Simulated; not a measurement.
Crystal: CrSBr.

```
Br Cr S
1.0
     3.54046    0.00000    0.00000
     0.00000    4.75547    0.00000
     0.00000    0.00000    8.39404
Br Cr S
2 2 2
Direct
  0.50000 0.50000 0.33404
  0.00000 0.00000 0.66596
  0.00000 0.50000 0.12126
  0.50000 0.00000 0.87874
  0.00000 0.00000 0.07050
  0.50000 0.50000 0.92950
```

The cell is a database's computed one.

Below is the output of the program for this cell. Logs are shortened: lines on timing, memory, paths and dates and some standing lists are left out, and cuts for length are marked.

```text
Warning: output.stress: scf.convergence.dr2_threshold = 1e-7 eV (the SCF's general default) is looser than the 6e-10 eV advised for a printed stress (1e-10 eV for each atom of the cell: 6). What an SCF threshold leaves in a stress goes as its square root, and in the free energy as the threshold itself, and one threshold admits the most on a small cell: of the crystals measured, under no hybrid functional and no lock of the moments, on runs that ended without the residual-converged pass, on stresses that held no estimate of that error, the worst erred by over 100 MPa in a component at 1e-7 eV an atom and by under 5 at 1e-10. Set scf.convergence.dr2_threshold to 6e-10 eV or tighter. The threshold is an SCF's pass mark: one that does not reach it within its budget of iterations ends unconverged, or closes short of it on a stop that the run arms, and scf.convergence.dr2_threshold's page says what that costs each kind of run
Warning: RAYON_NUM_THREADS=2 ignored (pool sized by the plan → 2); use --threads N
Engine: dft, aarch64-unknown-linux-gnu
Pseudopotentials: kind: paw
Pseudopotential: Br, paw, valence charge 7, recommended cutoff 420 eV (normal), Br.paw
Pseudopotential: Cr, paw, valence charge 14, recommended cutoff 420 eV (normal), Cr.paw
Pseudopotential: S, paw, valence charge 6, recommended cutoff 420 eV (normal), S.paw
Functional definition: PBE
  parameter kappa = 0.804
  parameter beta = 0.06672455060314922
  exchange = pbe_x(kappa = kappa, mu = beta*pi^2/3)
  correlation = pbe_c(beta = beta)
Crystal: 6 atoms, lattice volume = 141.327 Å³
Basis set: ecut = 420 eV, 2721 PW (Γ), exchange–correlation on 48×64×120 points (8 copies of the dense FFT grid, shifted against one another)
Bands: 35, of which v1, the nominal top of the filled ones, is band 27 counted from 1 (26 counted from 0)
Symmetry: 8 space group operations
Space group: Pmmn (ITA 59), of the structure as read, at distance tolerance 5.2e-5 Å
Magnetic group: BNS 59.405 (UNI 503), of the structure as read, at distance tolerance 5.2e-5 Å
k-points: 24 of 90
Non-local potential: Br, projectors of the file, l = 0: 2, l = 1: 2, l = 2: 2
[... 40 lines left out ...]
Internal energy: -14128.811523 eV  (E = F + TS)
E sigma→0 (E₀):  -14128.836057 eV
Entropy (-TS):   -0.049067 eV (-8.178 meV/atom)
Fermi energy:    5.964530 (↑ 5.737645, ↓ 6.191415) eV
--- Per-component energies (eV) ---
  E_band       = -684.714409
  E_kinetic    = 1160.585529
  E_local      = -6827.342026  (includes V_loc(G=0)·N_el)
  E_nonlocal   = 358.716000
  E_hartree    = 2934.812722
  E_xc         = -998.461195
  E_vxc        = -732.813505  (∫ρ·V_xc dr)
  E_paw        = -8085.872753  (= ΣΔE_a)
  E_vpaw       = -513.482293  (= ΣTr[D̂ρ^β])
  E_aug_tail   = 0.000751  (compensation charges beyond the density's cutoff)
  E_ewald      = -2671.250551
  E_smearing   = -0.049067  (= −TS)
  E_closure    = 0.000000  (closes the sum)
  Σ components = -14128.860590   (vs F -14128.860590, Δ=0.00e0)
--- Forces (eV/Å), atoms counted from 1 ---
  atom   1  Br     0.00000000     0.00000000    -0.21449809
  atom   2  Br     0.00000000     0.00000000     0.21449809
  atom   3  Cr     0.00000000     0.00000000    -0.25320307
  atom   4  Cr     0.00000000     0.00000000     0.25320307
  atom   5  S      0.00000000     0.00000000    -0.29905623
  atom   6  S      0.00000000     0.00000000     0.29905623
  max |Σ_I F_I| component: 0.00e0 eV/Å
--- Stress (GPa, compression-positive) ---
       -1.650540       0.000000       0.000000
        0.000000      -2.257080       0.000000
        0.000000       0.000000      -1.815294
  P = ⅓ Tr σ = -1.9076 GPa (-19.076 kbar)
--- Band table (eV; the first three rows and the last of 48) ---
  k-point 0 ↑: bands = ["-66.5812", "-66.5799", "-38.2902", "-38.2854", "-37.7731", "-37.7623", "-37.7426", "-37.7346", "-9.4693", "-9.1946", "-7.9690", "-6.3457", "0.4018", "0.7054", "1.3291", "2.1009", "2.6892", "2.8585", "2.8813", "2.9637", "3.4032", "4.0837", "4.3067", "4.5440", "4.8431", "4.8506", "4.8685", "4.8817", "6.2368", "6.4415", "6.4526", "6.4647", "7.6748", "7.7920", "10.4330"]
  k-point 1 ↑: bands = ["-66.5812", "-66.5799", "-38.2902", "-38.2854", "-37.7731", "-37.7623", "-37.7426", "-37.7346", "-9.4081", "-9.2720", "-7.9503", "-6.3455", "0.4054", "0.5457", "1.5849", "2.1073", "2.6469", "2.6754", "3.0210", "3.1808", "3.4802", "3.7246", "4.3068", "4.5666", "4.8107", "4.8188", "4.8216", "4.8430", "6.1431", "6.3841", "6.5483", "6.5520", "7.7180", "7.7802", "10.8512"]
  k-point 2 ↑: bands = ["-66.5810", "-66.5800", "-38.2897", "-38.2858", "-37.7727", "-37.7642", "-37.7412", "-37.7350", "-9.4199", "-9.2016", "-7.8282", "-6.4914", "0.0701", "1.0818", "1.1606", "2.1268", "2.6109", "2.7044", "2.8392", "2.9766", "3.4228", "3.8234", "4.0014", "4.0366", "4.6455", "4.9588", "4.9848", "5.1477", "5.9058", "6.1418", "7.2365", "7.6276", "7.7401", "7.8644", "10.9542"]
  k-point 23 ↓: bands = ["-65.0568", "-65.0568", "-36.6708", "-36.6708", "-36.6206", "-36.6206", "-36.0257", "-36.0257", "-8.8897", "-8.8897", "-6.7714", "-6.7714", "0.0021", "0.0021", "1.4245", "1.4245", "2.1127", "2.1127", "2.6499", "2.6499", "2.9231", "2.9231", "3.6892", "3.6892", "5.8647", "5.8647", "7.3172", "7.3172", "7.3773", "7.3773", "8.3731", "8.3731", "8.8010", "8.8010", "12.1013"]
```

Q: What input gives this log?

A: Single point with PBE, collinear spin, ferromagnetic start. The files as run (others can give the same):

input.yaml
```yaml
crystal:
  lattice:
    - [3.54045614, 0.0, 0.0]
    - [0.0, 4.75547185, 0.0]
    - [0.0, 0.0, 8.39404235]
  atoms:
    - { symbol: Br, position: [0.5, 0.5, 0.33404214] }
    - { symbol: Br, position: [0.0, 0.0, 0.66595786] }
    - { symbol: Cr, position: [0.0, 0.5, 0.1212566], spin: 1.5 }
    - { symbol: Cr, position: [0.5, 0.0, 0.8787434], spin: 1.5 }
    - { symbol: S, position: [0.0, 0.0, 0.07049857] }
    - { symbol: S, position: [0.5, 0.5, 0.92950143] }
hamiltonian:
  xc: pbe
  pseudopotentials: { kind: paw }
magnetization:
  spin_polarized: true
  initial_magnetization: 3.0
  spin_locking: { lock_magnetization: hard }
kpoints:
  mp_grid: { grid: [6, 5, 3] }
scf:
  occupations: { method: fermi_dirac, width: 0.05 }
  lower_state_search: "off"
output:
  forces: true
  stress: true
  eigenvalues: true
  write_density: true
  write_potential: true
  elf: true
  volumetric_format: npy
```

Potentials or basis: built-in PAW.
Run with:
```console
$ dft run input.yaml --threads 2 --pin off --max-ram 5632MiB --backend cpu --events-out ev --progress --plain --runs-dir out
```

Caveat: the total moment is fixed, so each spin has its own Fermi level; only a ferromagnetic start was run, and an antiferromagnetic order may lie lower in energy; the thresholds are loose for stress.

Run time: the PBE single point behind this (6 atoms in its input) took 22 s (wall time) on 2 threads of Arm Neoverse V1, with a peak memory of 0.51 GiB. The host was shared with other jobs. The program was a development build.
